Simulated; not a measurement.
LaSe under changes of volume

One of the cells (27.818 Å³/atom); the others are scaled copies at fixed shape and fractional positions:

```
CELL_PARAMETERS angstrom
0.00000 3.03000 3.03000
3.03000 0.00000 3.03000
3.03000 3.03000 0.00000
ATOMIC_POSITIONS crystal
La 0.00000 0.00000 0.00000
Se 0.50000 0.50000 0.50000
```

* Program: an electronic-structure code
* Functional: PBE
* Potentials or basis: built-in PAW
* Cutoff: 420 eV (not typed: the program's choice for these potentials)
* k mesh: 8 × 8 × 8
* Occupations: fermi-dirac, width 0.05 eV
* Spin: no spin polarisation

```csv
volume (Å³/atom),energy over the lowest point (meV/atom),pressure (GPa)
26.149,47.45,7.1
26.705,26.36,5.1
27.262,11.87,3.3
27.818,?,?
28.374,0.00,0.3
28.931,1.47,-1.0
29.487,7.20,-2.2
```

Q: What does the run at 27.818 Å³/atom give?

A: Energy over the lowest point 3.29 meV/atom; pressure 1.7 GPa.

Worked out: A Birch-Murnaghan fit of order 3 (a polynomial in V^(-2/3)) to the other rows has its minimum at 28.47 Å³/atom with B0 = V·E''(V) = 69 GPa and B' = 4.6. It gives 3.29 meV/atom at 27.818 Å³/atom, against the run's 3.29, and -dE/dV = 1.7 GPa, against 1.7.

Energies are extrapolated to zero smearing.

Cost: 7 timed runs behind this (PBE single point; inputs of 2 atoms) needed 1.9 to 2.8 s of wall time each (median 2.6 s), on one thread of Intel Xeon at 2.3 GHz. Launch command: `dft run input.yaml --threads 1 --pin off --max-ram 3584MiB --backend cpu --events-out ev --progress --plain --runs-dir out`. The hosts were shared, so the times are rough. The program was a development build.
